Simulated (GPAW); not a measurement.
Runs of GPAW 26.7.0 on Si. Symmetry: Fd-3m, No. 227, cubic system. The conventional cell has a = 5.444 Å, b = 5.444 Å, c = 5.444 Å, α = 90.00°, β = 90.00°, γ = 90.00°. Si (site symmetry -43m) is surrounded by 4 Si at 2.36 Å. 

```csv
task,level,potentials or basis,k mesh,cutoff (eV),maxiter,band path,band points,ranks,grid spacing,gap on the mesh (eV)
single point,TB-mBJ,"GPAW PAW data sets for LDA (gpaw-data 1.2.1), pw",8 × 8 × 8,600,150,-,-,-,-,1.27
band structure,PBE,"GPAW PAW data sets (gpaw-data 1.2.1), lcao:dzp",8 × 8 × 8,-,150,"GXWKGLUWLK,UX",60,-,0.18 Å,0.69
band structure,PBE,"GPAW PAW data sets (gpaw-data 1.2.1), fd",8 × 8 × 8,-,150,"GXWKGLUWLK,UX",60,-,0.16 Å,0.62
single point,HSE06,"GPAW PAW data sets (gpaw-data 1.2.1), pw",6 × 6 × 6,450,60,-,-,4,-,(a)
band structure,PBE,"GPAW PAW data sets (gpaw-data 1.2.1), pw",8 × 8 × 8,600,150,"GXWKGLUWLK,UX",80,-,-,0.62
```

Alike in all rows: no spin polarisation; cell as given; smearing fermi-dirac 0.05 eV.

Problem. Estimate the missing entries.

Solution. (a) 1.33.

Caveats: a model potential gives levels but no total energy (some runs); the basis of atomic orbitals isn't converged, which shifts pressures, moduli and gaps (some runs).

A k mesh can miss the band edges.

Wall time of the runs with 2 atoms in the input: TB-mBJ single point, 39 s on one thread of Arm Neoverse V2; PBE band structure (3 runs), 23 to 73 s each on one thread of Arm Neoverse V2; HSE06 single point, 7.6 min on 4 MPI ranks of Arm Neoverse V1. This isn't a like-for-like benchmark. The hosts were shared with other jobs, which can slow a run.
